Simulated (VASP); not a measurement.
Here is a VASP 6.6.1 calculation.

INCAR

```
SYSTEM = CaTl
ALGO = Fast ; EDIFF = 1E-7
ENCUT = 520 ; GGA = PE
ISIF = 2 ; ISMEAR = 0
LASPH = .TRUE. ; LCHARG = .TRUE.
LELF = .TRUE. ; LREAL = .FALSE.
LVHAR = .TRUE. ; LWAVE = .FALSE.
NBANDS = 18 ; NELM = 100
PREC = Accurate ; SIGMA = 0.15
```

The input KPOINTS:

```
k-points
0
G
  16 16 16
  0 0 0
```

Contents of POSCAR:

```
CaTl
1.0
    3.8998076550      0.0000000000      0.0000000000
    0.0000000000      3.8998076550      0.0000000000
    0.0000000000      0.0000000000      3.8998076550
Ca Tl
1 1
Direct
    0.0000000000      0.0000000000      0.0000000000
    0.5000000000      0.5000000000      0.5000000000
```

Potentials or basis: VASP PAW PBE potentials, release 64 (Ca_sv, Tl_d).

Run with:

```sh
$ cat potpaw_PBE.64/Ca_sv/POTCAR potpaw_PBE.64/Tl_d/POTCAR > POTCAR
$ mpirun -np 1 vasp_std > vasp.out
```

(1) Estimate the band gap on the k mesh.

(2) Predict the pressure.

## Answers

(1) none (metal or under the smearing width).

(2) 0.1 GPa.

The PBE single point behind this (2 atoms in its input) took 2.7 min (wall time) on one MPI rank of Intel Xeon 6975P-C (Granite Rapids). The host was shared with other jobs.
